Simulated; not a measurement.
Crystal: FeGe2.

```xyz
6
Lattice="-2.9596 2.9596 2.4514 2.9596 -2.9596 2.4514 2.9596 2.9596 -2.4514" Properties=species:S:1:pos:R:3 pbc="T T T"
Ge   -0.9168    2.0427    2.4514
Ge    2.0427    0.9168    2.4514
Ge    0.9168    2.0427    0.0000
Ge    3.8764    0.9168    0.0000
Fe    0.0000    0.0000    1.2257
Fe    0.0000    0.0000    3.6771
```

The cell is a database's computed one.

Base run:

| Quantity | Value |
| --- | --- |
| Program | unnamed code |
| Functional | LDA |
| Potentials or basis | all-electron LAPW, scalar-relativistic |
| Cutoff | 293 eV |
| Density cutoff | 1172 eV |
| Basis error allowed | 0.002 eV/atom |
| k mesh | 7 × 7 × 7 |
| Occupations | fermi-dirac, width 0.05 eV |
| Spin | collinear spin, ferromagnetic start |
| Starting moments | [0.0, 0.0, 0.0, 0.0, 3.0, 3.0] μB |

Its results: pressure -9.5 GPa; net moment 2.24 μB per cell; site moments Ge -0.04; Fe +1.23 μB; largest force 0.222 eV/Å.

**Question.** The run is repeated on the same cell with these changes: functional from LDA to r2SCAN. What comes out?

**Answer.** Pressure 0.6 GPa; net moment 3.40 μB per cell; site moments Ge -0.09; Fe +2.02 μB; largest force 0.039 eV/Å.

Not every run made on this cell is shown here.

Wall-clock times with 6 atoms in the input: LDA band structure, 98 s; r2SCAN band structure, 2.4 min. They ran on 4 threads of Intel Xeon at 2.5 GHz (Skylake/Cascade Lake). Each time covers all that its run computed. The hosts were shared with other jobs. The program was a development build.
